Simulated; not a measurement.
## SiF$_{4}$: input and output

Input file of the program:

```yaml
crystal:
  lattice:
    - [-2.687054, 2.687054, 2.687054]
    - [2.687054, -2.687054, 2.687054]
    - [2.687054, 2.687054, -2.687054]
  atoms:
    - { symbol: Si, position: [0.0, 0.0, 0.0] }
    - { symbol: F, position: [0.344, 0.344, 0.344] }
    - { symbol: F, position: [0.656, 0.0, 0.0] }
    - { symbol: F, position: [0.0, 0.0, 0.656] }
    - { symbol: F, position: [0.0, 0.656, 0.0] }
  symmetry: { tolerance: 0.0003 }
kpoints:
  mp_grid: { grid: [7, 7, 7], shift: [0, 0, 0] }
  band_path:
    path:
      - [0.0, 0.0, 0.0]
      - [0.5, -0.5, 0.5]
      - [0.0, 0.0, 0.5]
      - [0.0, 0.0, 0.0]
      - [0.25, 0.25, 0.25]
      - [0.5, -0.5, 0.5]
      - [0.25, 0.25, 0.25]
      - [0.0, 0.0, 0.5]
    npoints: 8
magnetization:
  spin_polarized: false
scf:
  occupations: { method: fermi_dirac, width: 0.0101 }
  lower_state_search: "off"
  max_iter: 200
hamiltonian:
  pseudopotentials: { kind: paw }
  xc: r2scan
basis:
  ecutwfc: 500
  fft_grid_basis: typed
output:
  forces: true
  stress: true
  eigenvalues: true
  bader: true
  populations: true
  elf: true
  write_potential: true
  volumetric_format: npy
  dos:
    e_range: [-12, 8]
    de: 0.05
    projected: { site_lists: { F: [F], Si: [Si] } }
checkpoint:
  read: saved_state
```

The saved state is an earlier solution for the same cell, perhaps on another mesh. 

Excerpt of what it printed:

```
Pseudopotentials: kind: paw
Pseudopotential: Si, paw, valence charge 4, recommended cutoff 500 eV (meta_gga), Si.paw
Pseudopotential: F, paw, valence charge 7, recommended cutoff 500 eV (meta_gga), F.paw
Functional definition: r2SCAN
  exchange = r2scan_x(k0 = k0, k1 = k1, a1 = a1)
  correlation = r2scan_c
Crystal: 5 atoms, lattice volume = 77.605 Å³
Basis set: ecut = 500 eV, 1985 PW (Γ), exchange–correlation on 144×144×144 points (64 copies of the dense FFT grid, shifted against one another)
Bands: 21, of which v1, the nominal top of the filled ones, is band 16 counted from 1 (15 counted from 0)
Symmetry: 24 space group operations
Space group: I-43m (ITA 217), of the structure as read, at distance tolerance 1.3e-3 Å
k-points: 20 of 343 (time reversal used)
Initial density: read from a saved state, or passed on in memory by an earlier SCF of this step, an earlier step, the calling program or the single point that the run made first
Functional: x = r2scan, c = r2scan; τ floored in thin density (d = 2e-4 eV/Å³)
SCF iter   1: F=-3883.2675 eV  Δρ=5.32e-4  dr2=6.20e-5  dr2_τ=1.60e-4
SCF iter   2: F=-3883.2675 eV  Δρ=2.76e-4  dr2=1.97e-5  dr2_τ=2.78e-5
SCF iter   3: F=-3883.2675 eV  Δρ=5.09e-5  dr2=1.38e-6  dr2_τ=1.28e-7
SCF iter   4: F=-3883.2675 eV  Δρ=1.81e-5  dr2=1.09e-7  dr2_τ=6.63e-8
SCF iter   5: F=-3883.2675 eV  Δρ=3.78e-6  dr2=5.25e-9  dr2_τ=2.08e-9
Free energy (F): -3883.2675 eV
Harris-Foulkes:  -3883.2675 eV  (|F-HF|=2.55e-8)
Internal energy: -3883.2675 eV  (E = F + TS)
E sigma→0 (E₀):  -3883.2675 eV
Fermi energy:    0.7596 eV
--- Per-component energies (eV) ---
  E_band       = -326.7385
  E_kinetic    = 876.7909
  E_local      = -2961.7114  (includes V_loc(G=0)·N_el)
  E_nonlocal   = 311.2771
  E_hartree    = 1102.4144
  E_xc         = -367.5503
  E_vxc        = -515.4709  (∫ρ·V_xc dr)
  E_paw        = -1331.7151  (= ΣΔE_a)
  E_vpaw       = -280.3945  (= ΣTr[D̂ρ^β])
  E_aug_tail   = 0.0039  (compensation charges beyond the density's cutoff)
  E_vtau       = 37.9357  (kinetic-family band-sum trace: ∫τ·v_τ [+ j·A + Jᵃ·Aᵃ] dr)
  E_ewald      = -1512.5750
  E_core_change = -0.2020  (= ΣΔE_core)
  E_smearing   =  0.0000  (= −TS)
--- Forces (eV/Å), atoms counted from 1 ---
  atom   1  Si     0.0000     0.0000     0.0000
  atom   2  F     -0.8732    -0.8732    -0.8732
  atom   3  F     -0.8732     0.8732     0.8732
  atom   4  F      0.8732     0.8732    -0.8732
  atom   5  F      0.8732    -0.8732     0.8732
--- Stress (GPa, compression-positive) ---
       -6.5888       0.0000       0.0000
        0.0000      -6.5888       0.0000
        0.0000       0.0000      -6.5888
  P = ⅓ Tr σ = -6.5888 GPa (-65.888 kbar)
--- Löwdin populations: 5 sites ---
  site symbol       q [e]
     0     Si      1.8800
     1      F      7.4585
     2      F      7.4585
     3      F      7.4585
     4      F      7.4585
  spilling = 0.0089 (of n_electrons = 32.0000)
--- Bader charges: 5 sites ---
  site symbol  charge [e]  shift [e]
     0     Si      3.3793     0.0094
     1      F     -0.8448     0.0023
     2      F     -0.8448     0.0023
     3      F     -0.8449     0.0023
     4      F     -0.8448     0.0023
```

Total energies depend on the potentials used, so only differences within one code and one set of settings carry meaning.

Origin: a database entry at a rescaled volume. Caveats: atoms or cell far from equilibrium.

Run time: the run behind this (5 atoms in its input) needed 75 s of wall time on one thread (processor not recorded). The program was a development build.
